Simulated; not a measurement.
# Bi: the effect of functional

Bi:

```
Bi
1.0
     3.30189    0.00000    0.00000
     0.00000    3.28483    0.00000
    -0.08203    0.00000    6.57027
Bi
2
Direct
  0.54425 0.00000 0.74958
  0.45575 0.00000 0.25042
```

This isn't the form of Bi at room conditions, which is rhombohedral.

The cell isn't the ideal one: volume scaled by 1.06.

Alike in all runs:

- Program: an electronic-structure code
- Task: single point
- Potentials or basis: all-electron LAPW, scalar-relativistic
- Cutoff: 179 eV (chosen from the basis error)
- Basis error allowed: 0.001 eV/atom
- k mesh: 8 × 8 × 4
- Occupations: fermi-dirac, width 0.05 eV
- Spin: no spin polarisation

| functional | pressure (GPa) | largest force (eV/Å) |
| --- | --- | --- |
| LDA | ? | ? |
| PBEsol | -3.1 | 0.02 |
| r2SCAN | -1.7 | 0.04 |

Question: What does the run with functional LDA give?

Answer: Pressure -4.2 GPa; largest force 0.03 eV/Å.

Timing: 3 timed runs behind this (inputs of 2 atoms) took 21 to 25 s of wall time each, on one thread of Intel Xeon Platinum 8488C (Sapphire Rapids). The hosts were shared with other jobs. The program was a development build.
